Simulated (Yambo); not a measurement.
**SnS2 (Berndtite-2T): optical spectrum with PBE**

The system is SnS2 (Berndtite-2T).

```
CELL_PARAMETERS angstrom
3.63900 0.00000 0.00000
-1.81950 3.15147 0.00000
0.00000 0.00000 5.86800
ATOMIC_POSITIONS crystal
Sn 0.00000 0.00000 0.00000
S 0.66667 0.33333 0.75000
S 0.33333 0.66667 0.25000
```

```json
{
  "Program": "Yambo 5.3.0",
  "Task": "optical spectrum",
  "Functional": "PBE",
  "Potentials or basis": "PseudoDojo 0.4.1 SR PBE standard",
  "Cutoff": "980 eV",
  "Density cutoff": "3918 eV",
  "k mesh": "3 × 3 × 4",
  "Occupations": "fixed",
  "Spin": "no spin polarisation",
  "k mesh of the self-consistent run": "12 × 12 × 6",
  "Direction of the field or of q to 0": "x",
  "Broadening": "0.1 eV",
  "Kernel": "Hartree (RPA with local fields)",
  "Top of the energy range": "20 eV",
  "Energy points": "200",
  "Correction of the levels": "none",
  "Bands in the response": "38",
  "Cutoff of the response matrix": "3 Ry"
}
```

| Property | Result |
| --- | --- |
| Band gap on the k mesh, mean-field level | 1.72 eV, indirect (least direct gap 1.95 eV) |
| Electronic dielectric constant along the field | 12.61 |
| Electronic dielectric constant along the field, independent particles | 13.77 |

Dielectric function (along the field direction of the input):
| energy (eV) | real part | imaginary part |
| --- | --- | --- |
| 0.30 | 12.68 | 0.28 |
| 0.90 | 13.31 | 0.35 |
| 1.61 | 15.40 | 0.63 |
| 2.31 | 24.23 | 5.36 |
| 3.02 | 13.75 | 5.26 |
| 3.62 | 17.35 | 8.98 |
| 4.32 | 7.41 | 20.42 |
| 5.03 | -0.77 | 23.12 |
| 5.73 | -12.37 | 12.46 |
| 6.33 | -3.00 | 6.27 |
| 7.04 | -4.56 | 6.34 |
| 7.74 | -3.65 | 3.31 |
| 8.44 | -1.39 | 2.72 |
| 9.05 | -1.45 | 5.37 |
| 9.75 | -1.16 | 3.15 |
| 10.45 | -3.25 | 1.21 |
| 11.16 | -1.04 | 1.10 |
| 11.76 | -0.92 | 1.46 |
| 12.46 | -1.52 | 1.61 |
| 13.17 | -0.78 | 1.60 |
| 13.87 | -1.10 | 0.68 |
| 14.47 | -0.44 | 0.46 |
| 15.18 | -0.07 | 1.00 |
| 15.88 | -0.52 | 0.72 |
| 16.58 | -0.02 | 0.48 |
| 17.19 | -0.37 | 0.61 |
| 17.89 | -0.06 | 0.46 |
| 18.59 | -0.14 | 0.49 |
| 19.30 | -0.04 | 0.27 |
| 20.00 | 0.07 | 0.25 |

It took 3 min on 1 thread of Arm Neoverse V1, on a shared host.

Caveat: the k mesh is coarse (spacing up to 0.66 Å⁻¹), so the values aren't converged; this k mesh misses the band edges, so its gaps are larger than the crystal's; spectra need much finer meshes, so this one isn't converged; these spectra lack excitons; spin-orbit coupling is left out, which moves the levels of the heavy elements; an odd mesh through Γ misses points on the zone boundary, where band edges often lie.
